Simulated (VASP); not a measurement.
TiPd:

```
Pd Ti
1.0
     2.81471    0.00000    0.00000
     0.00000    2.81471    0.00000
     0.00000    0.00000    3.86576
Pd Ti
1 1
Direct
  0.50000 0.50000 0.50000
  0.00000 0.00000 0.00000
```

The cell comes from a database or a generator and needn't be the stable form of this composition.

| Quantity | Value |
| --- | --- |
| Program | VASP 6.6.1 |
| Task | relaxation of cell and atoms |
| Functional | PBEsol |
| Potentials or basis | VASP PAW PBE potentials, release 64 (Pd, Ti_sv) |
| Cutoff | 600 eV |
| k mesh | 9 × 9 × 7 |
| Occupations | fermi-dirac, width 0.05 eV |
| Spin | no spin polarisation |

At the start: pressure -4.2 GPa; volume 15.31 Å³/atom.

Q: Where does the relaxation end?

A: Over 7 steps the energy falls by 5.2 meV/atom and the volume is 14.94 Å³/atom (-2.4 %); space group P4/mmm (No. 123, to 0.05 Å).

Step by step:
```tsv
step	energy change (eV)	largest force (eV/Å)	pressure (GPa)	volume (Å³)
1	0.0000	0.0000	-4.17	30.63
2	0.0085	0.0000	6.34	28.90
3	-0.0103	0.0000	-0.01	29.87
4	-0.0103	0.0000	0.08	29.86
5	-0.0103	0.0000	-0.05	29.89
6	-0.0103	0.0000	-0.11	29.90
7	-0.0103	0.0000	0.00	29.88
```

Final structure:
```
CELL_PARAMETERS angstrom
2.79578 0.00000 0.00000
0.00000 2.79578 0.00000
0.00000 0.00000 3.82242
ATOMIC_POSITIONS crystal
Pd 0.50000 0.50000 0.50000
Ti 0.00000 0.00000 0.00000
```

Caveat: the PAW data sets were made with another functional, which shifts forces and pressure a little.

Cost: the PBEsol cell relaxation behind this (2 atoms in its input) needed 52 s of wall time on one MPI rank of Intel Xeon 6975P-C (Granite Rapids). Launch command: `mpirun -np 1 vasp_std > vasp.out`. The host was shared with other jobs.
